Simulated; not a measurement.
The system is SrCu2As2.

```
Sr As Cu
1.0
    -2.09277    2.09277    5.41093
     2.09277   -2.09277    5.41093
     2.09277    2.09277   -5.41093
Sr As Cu
1 2 2
Direct
  0.00000 0.00000 0.00000
  0.37027 0.37027 0.00000
  0.62973 0.62973 0.00000
  0.75000 0.25000 0.50000
  0.25000 0.75000 0.50000
```

The cell is a database's computed one.

Base run:

| Quantity | Value |
| --- | --- |
| Program | unnamed code |
| Functional | RPBE |
| Potentials or basis | built-in PAW |
| Cutoff | 420 eV (not typed: the program's choice for these potentials) |
| k mesh | 9 × 9 × 9 |
| Occupations | fermi-dirac, width 0.05 eV |
| Spin | no spin polarisation |

Its results: band gap on the k mesh none (metal or under the smearing width); pressure 4.6 GPa; largest force 0.268 eV/Å.

Question: After a change of settings the same cell gave: band gap on the k mesh none (metal or under the smearing width); pressure 6.9 GPa; largest force 0.287 eV/Å. Which change was it?
A. functional from RPBE to revPBE
B. functional from RPBE to BLYP
C. functional from RPBE to r2SCAN; cutoff from 420 eV (not typed: the program's choice for these potentials) to 500 eV (not typed: the program's choice for these potentials)

Answer: B.

Caveats: the PAW data sets come from PBE, with cores solved anew for the run's functional, which leaves a small shift of forces and pressure.

Runs at the PBE level aren't shown here.

Wall-clock times with 5 atoms in the input: RPBE band structure, 14 s; BLYP band structure, 14 s; revPBE band structure, 17 s; r2SCAN band structure, 25 s. They ran on 2 threads of Intel Xeon Platinum 8488C (Sapphire Rapids). Each time covers all that its run computed. The hosts were shared, so the times are rough. The program was a development build.
